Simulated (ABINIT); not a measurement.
Input of an ABINIT 10.8.3 (patched build) run:

The input run.abi:

```
# Pseudopotentials
pp_dirpath "./"
pseudos "Ge.GGA_PBE-JTH.xml, Mn.GGA_PBE-JTH.xml, Al.GGA_PBE-JTH.xml"

# Structure
acell 7.3963880518 7.3963880518 11.2117450974
rprim
     1.0000000000     0.0000000000     0.0000000000
     0.0000000000     1.0000000000     0.0000000000
     0.0000000000     0.0000000000     1.0000000000
ntypat 3
znucl 32 25 13
natom 6
typat 1 1 2 2 3 3
xred
     0.0000000000     0.5000000000     0.7200000000
     0.5000000000     0.0000000000     0.2800000000
     0.5000000000     0.5000000000     0.0000000000
     0.0000000000     0.0000000000     0.0000000000
     0.0000000000     0.5000000000     0.2730000000
     0.5000000000     0.0000000000     0.7270000000

# Plane-wave basis
ecut 707.496042 eV
pawecutdg 48.0
pawxcdev 0

# k points
kptopt 1
ngkpt 7 7 5
nshiftk 1
shiftk 0.0 0.0 0.0

# Exchange and correlation
ixc -116133

# Bands and occupations
nband 41
occopt 3
tsmear 0.00183747

# Spin
nsppol 2
spinat
     0.0000000000     0.0000000000     0.0000000000
     0.0000000000     0.0000000000     0.0000000000
     0.0000000000     0.0000000000     4.0000000000
     0.0000000000     0.0000000000     4.0000000000
     0.0000000000     0.0000000000     0.0000000000
     0.0000000000     0.0000000000     0.0000000000

# SCF cycle
nstep 100
tolvrs 1.0e-9

# Output
iomode 3
prtwf 0
prtden 0
prteig 0
prtebands 0
enunit 2
```

Potentials or basis: JTH PAW PBE v2.0.

Launch:

```bash
$ mpirun --bind-to none -np 4 abinit run.abi > log 2>&1
```

Estimate the pressure.

-5.1 GPa.

Predict the net moment.

3.45 μB per cell.

Predict the band gap on the k mesh.

none (metal or under the smearing width).

Stress tensor (GPa, compression positive):
```
-4.30  0.00  0.00
 0.00 -4.30  0.00
 0.00  0.00 -6.55
```

Caveat: the PAW data sets were made with another functional, which shifts forces and pressure a little.

Cost: the PBEsol single point behind this (6 atoms in its input) needed 4.5 min (wall time) on 4 MPI ranks of Intel Xeon Platinum 8259CL (Skylake/Cascade Lake). The host was shared with other jobs.
